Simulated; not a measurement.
TiPd:

```
CELL_PARAMETERS angstrom
3.18000 0.00000 0.00000
0.00000 3.18000 0.00000
0.00000 0.00000 3.18000
ATOMIC_POSITIONS crystal
Pd 0.00000 0.00000 0.00000
Ti 0.50000 0.50000 0.50000
```

Program: an electronic-structure code. Alike in all runs: task band structure; cell as given; smearing fermi-dirac 0.05 eV; basis error allowed 0.001 eV/atom.

Order these runs on this cell by their pressure, lowest first.
A. level PBEsol; potentials or basis all-electron LAPW, scalar-relativistic; spin off; k mesh 8 × 8 × 8; cutoff (eV) 253
B. level LDA; potentials or basis all-electron LAPW, relativistic spinors; spin SOC, no magnetisation; k mesh 6 × 6 × 6; cutoff (eV) 255
C. level BLYP; potentials or basis all-electron LAPW, scalar-relativistic; spin off; k mesh 8 × 8 × 8; cutoff (eV) 253

B (-11.9 GPa), A (-6.9 GPa), C (5.7 GPa).

Caveats: the k mesh is thin for a metal, which can move the energy by tens of meV per atom (some runs).

Not every run made on this cell is shown here.

Timing: 3 timed runs behind this (inputs of 2 atoms) needed 15 to 73 s of wall time each, on one thread of Arm Neoverse V1 or Arm Neoverse V2. The hosts were shared, so the times are rough. The program was a development build.
